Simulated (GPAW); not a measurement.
Input of a GPAW 26.7.0 run:

File run.py:

```python
import numpy as np
from ase import Atoms
from ase.dft.bandgap import bandgap
from ase.io import write
from gpaw import GPAW, PW
from gpaw.response.df import DielectricFunction

atoms = Atoms(['Se', 'Mg'],
              cell=[[0.0, 2.7255, 2.7255],
                    [2.7255, 0.0, 2.7255],
                    [2.7255, 2.7255, 0.0]],
              scaled_positions=[[0.5, 0.5, 0.5],
                                [0.0, 0.0, 0.0]],
              pbc=True)

calc = GPAW(mode=PW(650),
            xc='PBE',
            kpts={'size': (7, 7, 7), 'gamma': True},
            occupations={'name': 'fermi-dirac', 'width': 0.001},
            nbands=16,
            convergence={'density': 1e-06},
            maxiter=150,
            txt='gpaw.txt')
atoms.calc = calc
energy = atoms.get_potential_energy()
calc.write('gs.gpw')
write('result.traj', atoms)
print(f'Energy: {energy:.6f} eV')
print('Fermi level:', round(calc.get_fermi_level(), 4), 'eV')
print(f'Gap: {bandgap(calc)[0]:.4f} eV, direct: {bandgap(calc, direct=True)[0]:.4f} eV')

for size in [(19, 19, 19)]:
    name = 'x'.join(str(n) for n in size)
    dense = calc.fixed_density(kpts={'size': size, 'gamma': True},
                               nbands=34, convergence={'bands': 28, 'eigenstates': 1e-7},
                               update_fermi_level=True, txt=f'dense-{name}.txt')
    dense.write(f'{name}.gpw', mode='all')
    df = DielectricFunction(f'{name}.gpw', frequencies=np.array([0.0]), hilbert=False, eta=0.001,
                            ecut=80, nbands=28, intraband=False, txt=f'df-{name}.txt')
    for xc in ['LR0.1']:
        for direction in ['x', 'y', 'z', [0, 1, 1], [1, 0, 1], [1, 1, 0]]:
            e0, e = df.get_macroscopic_dielectric_constant(xc=xc, direction=direction)
            print(f'{name} {xc} {direction}: {e0:.4f} without, {e:.4f} with local fields')
```

Potentials or basis: GPAW PAW data sets (gpaw-data 1.2.1), pw.

The run is started by

```console
$ OMP_NUM_THREADS=1 python run.py
```

Q: What does it give for the electronic dielectric tensor (diagonal)?

A: 6.22.

Q: Predict the band gap on the k mesh.

A: 2.03 eV, indirect (least direct gap 2.62 eV).

Electronic dielectric tensor:
```
6.22 0.00 0.00
0.00 6.22 0.00
0.00 0.00 6.22
```

Caveat: the long-wavelength limit can be off by a per cent or two; an odd mesh through Γ misses points on the zone boundary, where band edges often lie.

Time and hardware: a run of the GPAW calculation behind this (2 atoms in its input) took 4.3 min (wall time) on one thread of Arm Neoverse V1. The host was shared with other jobs.
